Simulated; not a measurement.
A sound run on NiO2 (P-3m1), total moment held at 1 μB (DFT, PBE, PAW with the program's default frozen-core files, scalar-relativistic):

```yaml
crystal:
  lattice:
    - [2.798781865, 0.0, 0.0]
    - [-1.3993909325, 2.4238161948, 0.0]
    - [0.0, 0.0, 4.618273]
  atoms:
    - { symbol: Ni, position: [0.0, 0.0, 0.5], spin: 1.0 }
    - { symbol: O, position: [0.6666666667, 0.3333333333, 0.706039] }
    - { symbol: O, position: [0.3333333333, 0.6666666667, 0.293961] }
magnetization:
  spin_polarized: true
  initial_magnetization: 1.0
  spin_locking: { lock_magnetization: hard }
kpoints:
  mp_grid: { grid: [9, 9, 5] }
scf:
  occupations: { method: fermi_dirac, width: 0.03 }
  lower_state_search: "off"
hamiltonian:
  xc: pbe
  pseudopotentials: { kind: paw }
output:
  forces: true
  stress: true
  eigenvalues: true
  write_density: true
  write_potential: true
  elf: true
  volumetric_format: npy
```

It converged in 13 iterations. Site moments (μB): Ni1 0.58, O2 0.18, O3 0.18. Cell moment 1.00 μB. Pressure 8.25 GPa.

The input is then changed, output keys apart:

```diff
-  mp_grid: { grid: [9, 9, 5] }
+  mp_grid: { grid: [9, 8, 6] }
+  max_iter: 60
```

Question: What does the program do with it?

Answer: The run converged. Free energy -6971.0748 eV against -6971.0722 eV, cell moment 1.00 μB, pressure 8.22 GPa. 
```
Warning: crystal.symmetry: narrowed to the stabiliser of the k-point mesh — unitary ops 12 → 2; excluded 10 operations that carry a point of the 9×8×6 mesh (shift [0, 0, 0]) off the mesh (the run samples exactly the mesh kpoints.mp_grid names, as under crystal.symmetry.detect: false, and its converged state has the mesh's symmetry, not the crystal's; ε∞, the Born charges and the force constants of …
Warning: output.stress: scf.convergence.dr2_threshold = 1e-7 eV (the SCF's general default) is looser than the 3e-10 eV advised for a printed stress (1e-10 eV for each atom of the cell: 3). What an SCF threshold leaves in a stress goes as its square root, and in the free energy as the threshold itself, and one threshold admits the most on a small cell: of the crystals measured, under no hybrid fun …
Engine: dft
Pseudopotentials: kind: paw
Pseudopotential: Ni, paw, valence charge 18, recommended cutoff 420 eV (normal), Ni.paw
Pseudopotential: O, paw, valence charge 6, recommended cutoff 420 eV (normal), O.paw
Functional definition: PBE
  parameter kappa = 0.804
  parameter beta = 0.06672455060314922
  exchange = pbe_x(kappa = kappa, mu = beta*pi^2/3)
  correlation = pbe_c(beta = beta)
Crystal: 3 atoms, lattice volume = 31.329 Å³
Basis set: ecut = 420 eV, 603 PW (Γ), exchange–correlation on 40×40×64 points (8 copies of the dense FFT grid, shifted against one another)
Bands: 20, of which v1, the nominal top of the filled ones, is band 15 counted from 1 (14 counted from 0)
Symmetry: 2 space group operations
k-points: 218 of 432
Non-local potential: Ni, projectors of the file, l = 0: 3, l = 1: 2, l = 2: 3, l = 3: 1
[...]
  Σ components = -6971.074804   (vs F -6971.074804, Δ=0.00e0)
--- Forces (eV/Å), atoms counted from 1 ---
  atom   1  Ni     0.00000000     0.00000000     0.00000000
  atom   2  O     -0.00757160    -0.00250986     0.19610309
  atom   3  O      0.00757160     0.00250986    -0.19610309
  max |Σ_I F_I| component: 0.00e0 eV/Å
--- Stress (GPa, compression-positive) ---
       11.491193      -0.082441      -0.057471
       -0.082441      11.561266      -0.015912
       -0.057470      -0.015912       1.622495
  P = ⅓ Tr σ = 8.2250 GPa (82.250 kbar)
--- Band table (eV; the first three rows and the last of 436) ---
  k-point 0 ↑: bands = ["-97.2844", "-57.6334", "-57.6320", "-57.5836", "-12.4040", "-10.0205", "1.2464", "1.6733", "1.6738", "4.9289", "4.9312", "6.1478", "6.1488", "6.3125", "6.4459", "9.2766", "9.2770", "14.8899", "18.3223", "22.0753"]
  k-point 1 ↑: bands = ["-97.2844", "-57.6334", "-57.6320", "-57.5836", "-12.3773", "-10.0679", "1.3903", "1.6752", "1.6758", "4.9283", "4.9306", "5.9033", "6.1379", "6.1389", "6.6364", "9.2864", "9.2869", "15.2151", "18.2260", "21.9033"]
  k-point 2 ↑: bands = ["-97.2844", "-57.6334", "-57.6320", "-57.5836", "-12.3209", "-10.1651", "1.6796", "1.6802", "1.7184", "4.9271", "4.9293", "5.3417", "6.1196", "6.1206", "6.7358", "9.3069", "9.3074", "16.0398", "17.8317", "21.5938"]
  k-point 217 ↓: bands = ["-96.5131", "-56.9450", "-56.9108", "-56.8104", "-10.5646", "-9.8983", "1.4310", "2.2737", "3.0591", "3.7378", "3.9853", "5.4775", "6.0846", "6.3890", "6.8809", "9.2779", "9.4061", "19.1503", "21.3295", "22.4353"]
```

Cost: of two timed runs behind this (inputs of 3 atoms), the shorter took 3.8 s of wall time and the longer 13 s, on 2 threads of Arm Neoverse V1. Launch command: `dft run input.yaml --threads 2 --pin off --max-ram 6144MiB --backend cpu --events-out ev --progress --plain --runs-dir out`. The hosts were shared, so the times are rough. The program was a development build.
